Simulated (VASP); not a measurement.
Runs of VASP 6.6.1 on NaFeO2. The structure is trigonal, space group R-3m (No. 166). The conventional cell has a = 3.018 Å, b = 3.018 Å, c = 16.011 Å, α = 90.00°, β = 90.00°, γ = 120.00°. Around Fe (site symmetry -3m) lie 6 O at 2.06 Å. Na (site symmetry -3m) is surrounded by 6 O at 2.35 Å. O (site symmetry 3m) is surrounded by 3 Fe at 2.06 Å and 3 Na at 2.35 Å. The cell is a database's computed one.

| cell | target pressure | gap on the mesh (eV) | pressure (GPa) | moment (μB) | largest force (eV/Å) |
| --- | --- | --- | --- | --- | --- |
| relaxed to 20 GPa | 20 GPa | (a) | 20.1 | 1.00 | 0.01 |
| relaxed to 5 GPa | 5 GPa | 0.05 | 5.0 | 1.00 | - |
| relaxed to 10 GPa | 10 GPa | 0.05 | 10.0 | 1.00 | - |
| relaxed to 2 GPa | 2 GPa | 0.04 | 1.9 | 1.00 | 0.01 |

Alike in all rows: task relaxation of cell and atoms; level LDA; potentials or basis VASP PAW LDA potentials, release 64 (Fe, Na_pv, O); spin collinear, ferromagnetic start; k mesh 7 × 7 × 7; cutoff (eV) 600; smearing fermi-dirac 0.05 eV.

Q: Fill in the values left out.

A: (a) none.

Caveats: the cell is relaxed towards a set pressure, so the enthalpy falls and the energy may rise; a cell with one magnetic atom can't hold antiferromagnetic order, which such compounds often take; an odd mesh through Γ misses points on the zone boundary, where band edges often lie (some runs); semilocal functionals often make such compounds metallic where correlation or magnetic order opens a gap, which also shifts bond lengths (some runs).

Run times: 4 timed runs behind this (LDA cell relaxation; inputs of 4 atoms) took 13 to 22 min of wall time each, on one MPI rank of Intel Xeon 6975P-C (Granite Rapids). Launch command: `mpirun -np 1 vasp_std > vasp.out`. The hosts were shared with other jobs.
